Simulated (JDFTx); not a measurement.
Runs of JDFTx 1.7.0 (patched build) on BaO. The structure is cubic, space group Fm-3m (No. 225). Conventional cell: a = 5.500 Å, b = 5.500 Å, c = 5.500 Å, α = 90.00°, β = 90.00°, γ = 90.00°. Ba (site symmetry m-3m) is surrounded by 6 O at 2.75 Å. Around O (site symmetry m-3m) lie 6 Ba at 2.75 Å. 

```csv
task,level,potentials or basis,cutoff (eV),smearing,max SCF steps,SCF threshold on the energy,solver of the electrons,further solve for the empty bands,band ratio of the Davidson solver,gap on the mesh (eV),pressure (GPa)
single point,LDA,PseudoDojo-SR-LDA-0.4.1-standard,1143,fermi-dirac 0.05 eV,100,1e-09 Ha,scf,yes,-,(b),-2.1
single point,PBEsol,PseudoDojo-SR-PBEsol-0.4.1-standard with smoothed tails,1143,fermi-dirac 0.05 eV,100,1e-09 Ha,scf,yes,-,1.83,0.4
single point,PBEsol,PseudoDojo-SR-PBEsol-0.4.1-standard,1143,fermi-dirac 0.05 eV,100,1e-09 Ha,scf,yes,-,1.83,0.3
single point,r2SCAN,SG15-PBE-1.2,1088,fermi-dirac 0.05 eV,100,1e-09 Ha,scf,yes,-,2.31,(a)
```

Alike in all rows: no spin polarisation; cell as given; k mesh 8 × 8 × 8.

Question: Estimate the missing entries.

Answer: (a) 1.6; (b) 1.80.

Caveats: spin-orbit coupling is left out, which moves the levels of the heavy elements; this release of the barium file is off (some runs); the empty levels aren't tightly converged (some runs); the potentials were made for another functional, which shifts forces and pressure (some runs).

A k mesh can miss the band edges, and the runs leave out spin-orbit coupling on Ba.

Runs at the PBE level aren't shown here.

Wall-clock times with 2 atoms in the input: LDA single point, 53 s; PBEsol single point (2 runs), 46 s to 1.8 min each; r2SCAN single point, 4.3 min. They ran on one thread of Arm Neoverse V1 or Intel Xeon 6975P-C (Granite Rapids). Launch command: `jdftx -c 1 -i BaO.in -o BaO.out`. The times give a sense of scale, and aren't a controlled comparison. The hosts were shared with other jobs.
